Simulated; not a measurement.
# NiTe2 (Melonite) (P-3m1): reference runs

Aim: a first look at NiTe2 (Melonite) with PBEsol, on the cell as given and on a disturbed one.

Everything below comes from runs of the program. Logs are shortened: lines on timing, memory, paths and dates and some standing lists are left out, and cuts for length are marked.

## (1) The crystal as given

It takes space group P-3m1 (No. 164, trigonal). Conventional cell: a = 3.861 Å, b = 3.861 Å, c = 5.297 Å, α = 90.00°, β = 90.00°, γ = 120.00°. Around Te (site symmetry 3m) lie 3 Ni at 2.59 Å. Ni (site symmetry -3m) has 6 Te at 2.59 Å as nearest neighbours.

## (2) Single point, PBEsol, collinear spin, ferromagnetic start

File input.yaml:

```yaml
crystal:
  lattice:
    - [3.861, 0.0, 0.0]
    - [-1.9305, 3.343724084, 0.0]
    - [0.0, 0.0, 5.297]
  atoms:
    - { symbol: Te, position: [0.6666666667, 0.3333333333, 0.75] }
    - { symbol: Te, position: [0.3333333333, 0.6666666667, 0.25] }
    - { symbol: Ni, position: [0.0, 0.0, 0.0], spin: 1.0 }
kpoints:
  mp_grid: { grid: [8, 8, 5] }
scf:
  occupations: { method: fermi_dirac, width: 0.05 }
hamiltonian:
  xc: pbesol
  pseudopotentials: { kind: all_electron, lapw: { basis_error: 0.001 } }
magnetization:
  spin_polarized: true
output:
  forces: true
  stress: true
  eigenvalues: true
  populations: true
```

Potentials or basis: all-electron LAPW, scalar-relativistic.

On the command line:

```bash
> dft run input.yaml --threads 4 --pin off --max-ram 12288MiB --backend cpu --events-out ev --progress --plain --runs-dir out
```

Output:

```text
Warning: RAYON_NUM_THREADS=4 ignored (pool sized by the plan → 4); use --threads N
Te: projections on atomic orbitals take those of the free atom 1s2 2s2 2p6 3s2 3p6 3d10 4s2 4p6 4d10 5s2 5p4, of charge +0.00 (hamiltonian.pseudopotentials.projection_atoms)
Ni: projections on atomic orbitals take those of the free atom 1s2 2s2 2p6 3s2 3p6 3d8 4s2, of charge +0.00 (hamiltonian.pseudopotentials.projection_atoms)
LAPW: plane waves up to 8.760 Å⁻¹, error target 1.0e-3 eV per atom; small_component_spin mean_spin; Ni in spheres of 1.276 Å, 18 of its electrons in bands, Dirac shells []; Te in spheres of 1.317 Å, 24 of its electrons in bands, Dirac shells [] (how accurate: hamiltonian.pseudopotentials.lapw.basis_error, Limitations)
Engine: dft, aarch64-unknown-linux-gnu
Pseudopotentials: kind: all_electron
Pseudopotential: Te, LAPW, valence charge 24, lapw/all_electron/scalar/gaussian/Te, Koelling and Harmon's equation, gaussian nucleus
Pseudopotential: Ni, LAPW, valence charge 18, lapw/all_electron/scalar/gaussian/Ni, Koelling and Harmon's equation, gaussian nucleus
Functional definition: PBEsol
  exchange = pbesol_x
  correlation = pbesol_c
Crystal: 3 atoms, lattice volume = 68.385 Å³
Basis set: ecut = 292.3794340105154 eV, 783 PW (Γ), exchange–correlation at level 2
Bands: 41, of which v1, the nominal top of the filled ones, is band 33 counted from 1 (32 counted from 0)
Symmetry: 12 space group operations
Space group: P-3m1 (ITA 164), of the structure as read, at distance tolerance 4.1e-5 Å
Magnetic group: BNS 164.85 (UNI 1315), of the structure as read, at distance tolerance 4.1e-5 Å
k-points: 40 of 320
Non-local potential: Te, projectors of the file, none
Non-local potential: Ni, projectors of the file, none
Initial density: superposition of atomic densities (chi_scale 0.1, normalization cell)
Starting moments: Σ|m| = 1 μB on 1 of 3 sites
Initial wavefunctions: plane waves of lowest kinetic energy (no species holds an atomic orbital)
Functional: x = pbesol(κ = 0.804, μ = 0.12345679012345678), c = pbesol(β = 0.046)
iter 1 solved again at ethr=4.28e-3 eV; its pass at ethr=1.00e-1 eV (dr2=2.82e0 eV) is discarded
SCF iter   1: F=—  HF=-410960.829705 eV  |F-HF|=—  |Δ(HF+E_count)|=         —  Δρ=3.38e-2 (↑1.07e-2 ↓3.38e-2)  dr2=2.82e0  dr2_m=1.72e-1  M=0.160 μB ∫|m|=0.176 μB  β_m=0.30  ethr=4.28e-3  ⟨swp⟩=2.0  Hψ=20979  notcnv=0
[... 20 lines left out ...]
SCF converged after 14 iterations
Magnetization: 0.0000 μB (33.0000 up, 33.0000 down)
Absolute magnetization: 0.0000 μB (∫|ρ↑−ρ↓|)
Spin contamination: 0.0000 ħ² per cell (⟨S²⟩ above its minimum at these occupations)
Per-site moments (μB) at R_I (Å): [(8.061090994715414e-8, 1.3167104983452507), (8.061090994715414e-8, 1.3167104983452507), (3.1126356976329816e-6, 1.2761151537434454)]
Free energy (F): -410960.772787 eV
Harris-Foulkes:  -410960.772787 eV  (|F-HF|=6.98e-10)
Internal energy: -410960.752162 eV  (E = F + TS)
E sigma→0 (E₀):  -410960.762474 eV
Entropy (-TS):   -0.020625 eV (-6.875 meV/atom)
Fermi energy:    14.104266 eV
--- Per-component energies (eV) ---
  E_band       = -2450.340138
  E_kinetic    = 432316.025760
  E_xc         = -11119.712136
  E_electrostatic = -832157.065785  (all electrons and nuclei)
  E_smearing   = -0.020625  (= −TS)
  E_closure    = 0.000000  (closes the sum)
  E_atoms      = -410945.211441  (free atoms, spherical and without spin; not in F)
  Σ components = -410960.772787   (vs F -410960.772787, Δ=0.00e0)
  Basis errors (estimates in eV, not in F): energy 4.3e-4 per atom: plane waves 3.8e-4 (2.1e-4 summed), levels above the bands 1.8e-70, relativity 9.7e-9, radial functions 4.9e-5, core shells 3.4e-8; eigenvalues (radial functions only) 1.3e-6; not estimated: angular momenta, meshes, grids; target (lapw.basis_error) 1.0e-3; muffin-tin radii Ni 1.276 Å, Te 1.317 Å
--- Forces (eV/Å), atoms counted from 1 ---
  atom   1  Te     0.00000000     0.00000000     0.22302111
  atom   2  Te    -0.00000000    -0.00000000    -0.22302111
  atom   3  Ni     0.00000000    -0.00000000     0.00000000
  max |Σ_I F_I| component: 2.63e-31 eV/Å
--- Stress (GPa, compression-positive) ---
       -2.989708       0.000000      -0.000000
        0.000000      -2.989708       0.000000
       -0.000000       0.000000      -3.463321
  P = ⅓ Tr σ = -3.1476 GPa (-31.476 kbar)
--- Band table (eV; the first three rows and the last of 80) ---
  k-point 0 ↑: bands = ["-145.4759", "-145.4758", "-95.6003", "-95.6000", "-95.5683", "-95.5683", "-95.5682", "-95.5682", "-89.0108", "-49.5755", "-49.5755", "-49.5413", "-23.0366", "-23.0366", "-23.0338", "-23.0312", "-23.0145", "-23.0145", "-23.0003", "-23.0003", "-22.9995", "-22.9995", "0.3811", "3.6767", "8.0597", "10.5685", "10.5685", "12.0272", "12.0272", "12.4841", "14.4334", "14.4334", "15.0778", "15.0778", "16.4291", "17.6773", "19.5192", "20.5628", "20.5628", "23.7861", "23.8246"]
  k-point 1 ↑: bands = ["-145.4759", "-145.4758", "-95.6003", "-95.6000", "-95.5683", "-95.5683", "-95.5682", "-95.5682", "-89.0108", "-49.5755", "-49.5755", "-49.5413", "-23.0350", "-23.0350", "-23.0336", "-23.0314", "-23.0175", "-23.0175", "-23.0007", "-23.0007", "-22.9977", "-22.9977", "0.5595", "3.1160", "8.8982", "10.6028", "10.6028", "12.0222", "12.0222", "12.4818", "14.1870", "14.1870", "15.3788", "15.3788", "15.4529", "17.9202", "19.8706", "20.1427", "20.1427", "22.6657", "22.6657"]
  k-point 2 ↑: bands = ["-145.4759", "-145.4758", "-95.6002", "-95.6001", "-95.5683", "-95.5683", "-95.5682", "-95.5682", "-89.0108", "-49.5755", "-49.5755", "-49.5413", "-23.0329", "-23.0320", "-23.0306", "-23.0306", "-23.0238", "-23.0238", "-23.0004", "-23.0004", "-22.9962", "-22.9962", "1.0385", "2.1752", "10.5397", "10.6608", "10.6608", "12.0155", "12.0155", "12.4161", "13.7557", "13.9274", "13.9274", "15.7438", "15.7438", "18.5422", "19.6201", "19.6201", "20.0893", "21.8601", "21.8601"]
  k-point 39 ↓: bands = ["-145.4759", "-145.4759", "-95.6001", "-95.6001", "-95.5683", "-95.5683", "-95.5683", "-95.5682", "-89.0107", "-49.5760", "-49.5758", "-49.5413", "-23.0371", "-23.0365", "-23.0320", "-23.0221", "-23.0194", "-23.0187", "-22.9980", "-22.9968", "-22.9957", "-22.9939", "2.9148", "3.0579", "8.3875", "8.8285", "9.4198", "10.5671", "11.6095", "11.7289", "12.1707", "12.4240", "12.5248", "15.5807", "16.0918", "19.9504", "21.1870", "21.2266", "21.5265", "22.4263", "23.5559"]
--- Löwdin populations: 3 sites ---
  site symbol       q [e]    m [muB]
     0     Te     52.0794     0.0000
     1     Te     52.0794     0.0000
     2     Ni     27.5229     0.0000
  spilling = 0.002412 (of n_electrons = 132.000000)
```

It took 23 s on 4 threads of Arm Neoverse V2, shared host; peak memory 0.74 GiB.

What came out:

| Property | Result |
| --- | --- |
| Free energy | -410960.7728 eV |
| Pressure | -3.1 GPa |
| Largest force | 0.223 eV/Å |
| Band gap on the k mesh | none (metal or under the smearing width) |
| Net moment | 0.00 μB per cell |
| Absolute moment | 0.00 μB per cell |

Forces in eV/Å, atoms in the order of the input:
```
Te   0.000  0.000  0.223
Te   0.000  0.000 -0.223
Ni   0.000  0.000  0.000
```

Stress tensor (GPa, compression positive):
```
-2.99  0.00  0.00
 0.00 -2.99  0.00
 0.00  0.00 -3.46
```

Levels at points of the mesh, in eV from the Fermi level:
Spin up:
```tsv
k point	band 30	band 31	band 32	band 33	band 34	band 35	band 36	band 37
(0.00, 0.00, 0.00)	-1.62	0.33	0.33	0.97	0.97	2.32	3.57	5.41
(0.00, -0.50, 0.00)	-2.84	-1.90	-1.87	-1.73	-0.01	2.03	3.30	5.79
```
Spin down:
```
            k point  band 31  band 32  band 33  band 34  band 35  band 36
 (0.00, 0.00, 0.00)     0.33     0.33     0.97     0.97     2.32     3.57
(0.00, -0.50, 0.00)    -1.90    -1.87    -1.73    -0.01     2.03     3.30
```

Caveat: the starting moments weren't kept. The run has no spin-orbit coupling, so splittings on Te are missing.

## (3) Single point, PBEsol, collinear spin, ferromagnetic start (atoms moved at random, drawn with an rms of 0.05 Å)

Edit input.yaml of step 2 so:

```diff
@@ -6,5 +6,5 @@
   atoms:
-    - { symbol: Te, position: [0.6666666667, 0.3333333333, 0.75] }
-    - { symbol: Te, position: [0.3333333333, 0.6666666667, 0.25] }
-    - { symbol: Ni, position: [0.0, 0.0, 0.0], spin: 1.0 }
+    - { symbol: Te, position: [0.674669, 0.338456, 0.750229] }
+    - { symbol: Te, position: [0.32365, 0.668797, 0.252864] }
+    - { symbol: Ni, position: [-0.013976, 0.005871, -0.005008], spin: 1.0 }
 kpoints:
```

Potentials or basis: all-electron LAPW, scalar-relativistic.

On the command line:

```bash
> dft run input.yaml --threads 4 --pin off --max-ram 12288MiB --backend cpu --events-out ev --progress --plain --runs-dir out
```

Output:

```text
Warning: RAYON_NUM_THREADS=4 ignored (pool sized by the plan → 4); use --threads N
Te: projections on atomic orbitals take those of the free atom 1s2 2s2 2p6 3s2 3p6 3d10 4s2 4p6 4d10 5s2 5p4, of charge +0.00 (hamiltonian.pseudopotentials.projection_atoms)
Ni: projections on atomic orbitals take those of the free atom 1s2 2s2 2p6 3s2 3p6 3d8 4s2, of charge +0.00 (hamiltonian.pseudopotentials.projection_atoms)
LAPW: plane waves up to 9.099 Å⁻¹, error target 1.0e-3 eV per atom; small_component_spin mean_spin; Ni in spheres of 1.236 Å, 18 of its electrons in bands, Dirac shells []; Te in spheres of 1.278 Å, 24 of its electrons in bands, Dirac shells [] (how accurate: hamiltonian.pseudopotentials.lapw.basis_error, Limitations)
[... 7 set-up lines as earlier in the session ...]
Crystal: 3 atoms, lattice volume = 68.385 Å³
Basis set: ecut = 315.42385426330964 eV, 903 PW (Γ), exchange–correlation at level 2
Bands: 41, of which v1, the nominal top of the filled ones, is band 33 counted from 1 (32 counted from 0)
Symmetry: 1 space group operations
Space group: P1 (ITA 1), of the structure as read, at distance tolerance 4.1e-5 Å
Magnetic group: BNS 1.1 (UNI 1), of the structure as read, at distance tolerance 4.1e-5 Å
k-points: 162 of 320 (time reversal used)
[... 3 set-up lines as earlier in the session ...]
Starting moments: Σ|m| = 1 μB on 1 of 3 sites
[... 25 lines left out ...]
Magnetization: 0.0000 μB (33.0000 up, 33.0000 down)
Absolute magnetization: 0.0000 μB (∫|ρ↑−ρ↓|)
Spin contamination: 0.0000 ħ² per cell (⟨S²⟩ above its minimum at these occupations)
Per-site moments (μB) at R_I (Å): [(-3.387594915693626e-8, 1.2780013161884924), (8.311289434459468e-10, 1.2780013161884924), (4.0251543964586745e-7, 1.2357020746635419)]
Free energy (F): -410960.750321 eV
Harris-Foulkes:  -410960.750321 eV  (|F-HF|=1.57e-9)
Internal energy: -410960.730885 eV  (E = F + TS)
E sigma→0 (E₀):  -410960.740603 eV
Entropy (-TS):   -0.019436 eV (-6.479 meV/atom)
Fermi energy:    14.101571 eV
--- Per-component energies (eV) ---
  E_band       = -2450.144706
  E_kinetic    = 432315.952390
  E_xc         = -11119.688938
  E_electrostatic = -832156.994337  (all electrons and nuclei)
  E_smearing   = -0.019436  (= −TS)
  E_closure    = 0.000000  (closes the sum)
  E_atoms      = -410945.211441  (free atoms, spherical and without spin; not in F)
  Σ components = -410960.750321   (vs F -410960.750321, Δ=0.00e0)
  Basis errors (estimates in eV, not in F): energy 4.3e-4 per atom: plane waves 3.9e-4 (2.2e-4 summed), levels above the bands 1.5e-70, relativity 1.1e-8, radial functions 4.4e-5, core shells 8.6e-8; eigenvalues (radial functions only) 1.0e-6; not estimated: angular momenta, meshes, grids; target (lapw.basis_error) 1.0e-3; muffin-tin radii Ni 1.236 Å, Te 1.278 Å
--- Forces (eV/Å), atoms counted from 1 ---
  atom   1  Te    -0.30618584     0.04950962     0.11329246
  atom   2  Te    -0.12540785     0.03402056    -0.38835204
  atom   3  Ni     0.43159336    -0.08353006     0.27506301
  max |Σ_I F_I| component: 3.43e-6 eV/Å
--- Stress (GPa, compression-positive) ---
       -2.957473      -0.375646       0.571402
       -0.375646      -3.017157      -0.056713
        0.571402      -0.056713      -3.590516
  P = ⅓ Tr σ = -3.1884 GPa (-31.884 kbar)
--- Band table (eV; the first three rows and the last of 324) ---
  k-point 0 ↑: bands = ["-145.4850", "-145.4696", "-95.6107", "-95.5930", "-95.5827", "-95.5715", "-95.5670", "-95.5570", "-88.9981", "-49.5806", "-49.5499", "-49.5252", "-23.0465", "-23.0438", "-23.0371", "-23.0254", "-23.0158", "-23.0112", "-23.0084", "-23.0080", "-22.9925", "-22.9915", "0.3882", "3.6759", "8.0505", "10.5831", "10.6010", "12.0261", "12.0417", "12.4816", "14.3354", "14.5646", "14.9906", "15.1293", "16.4494", "17.6817", "19.5023", "20.4551", "20.7198", "23.7388", "23.7765"]
  k-point 1 ↑: bands = ["-145.4850", "-145.4696", "-95.6107", "-95.5930", "-95.5827", "-95.5715", "-95.5670", "-95.5570", "-88.9981", "-49.5806", "-49.5499", "-49.5252", "-23.0452", "-23.0436", "-23.0364", "-23.0254", "-23.0188", "-23.0145", "-23.0070", "-23.0064", "-22.9920", "-22.9910", "0.5684", "3.1114", "8.8911", "10.6137", "10.6407", "12.0211", "12.0358", "12.4787", "14.1340", "14.2500", "15.3091", "15.3837", "15.5166", "17.9293", "19.8392", "20.0791", "20.2688", "22.5854", "22.7199"]
  k-point 2 ↑: bands = ["-145.4850", "-145.4696", "-95.6107", "-95.5930", "-95.5827", "-95.5715", "-95.5670", "-95.5570", "-88.9981", "-49.5806", "-49.5499", "-49.5252", "-23.0440", "-23.0415", "-23.0349", "-23.0254", "-23.0237", "-23.0183", "-23.0059", "-23.0048", "-22.9912", "-22.9903", "1.0581", "2.1582", "10.5193", "10.6732", "10.7181", "12.0147", "12.0274", "12.4087", "13.7535", "13.9062", "13.9597", "15.7212", "15.7599", "18.5575", "19.5899", "19.6700", "20.0996", "21.7931", "21.8633"]
  k-point 161 ↓: bands = ["-145.4850", "-145.4696", "-95.6107", "-95.5930", "-95.5827", "-95.5716", "-95.5670", "-95.5570", "-88.9981", "-49.5811", "-49.5500", "-49.5253", "-23.0442", "-23.0420", "-23.0381", "-23.0220", "-23.0200", "-23.0141", "-23.0077", "-23.0013", "-22.9904", "-22.9853", "2.6672", "2.9997", "7.7931", "8.7009", "10.8278", "11.1519", "12.0386", "12.1394", "12.1985", "12.2685", "13.4055", "14.6430", "15.2990", "18.0633", "18.7941", "20.9521", "21.9000", "23.3677", "24.9919"]
--- Löwdin populations: 3 sites ---
  site symbol       q [e]    m [muB]
     0     Te     52.0717    -0.0000
     1     Te     52.0863     0.0000
     2     Ni     27.5245     0.0000
  spilling = 0.002405 (of n_electrons = 132.000000)
```

Run time: 2.7 min. Hardware: 4 threads of Arm Neoverse V2, shared host; peak memory 1.5 GiB.

What came out:

```yaml
Free_energy: -410960.7503 eV
Pressure: -3.2 GPa
Largest_force: 0.519 eV/Å
Band_gap_on_the_k_mesh: none (metal or under the smearing width)
Net_moment: 0.00 μB per cell
Absolute_moment: 0.00 μB per cell
```

Forces in eV/Å, atoms in the order of the input:
```
Te  -0.306  0.050  0.113
Te  -0.125  0.034 -0.388
Ni   0.432 -0.084  0.275
```

Caveat: the starting moments weren't kept.
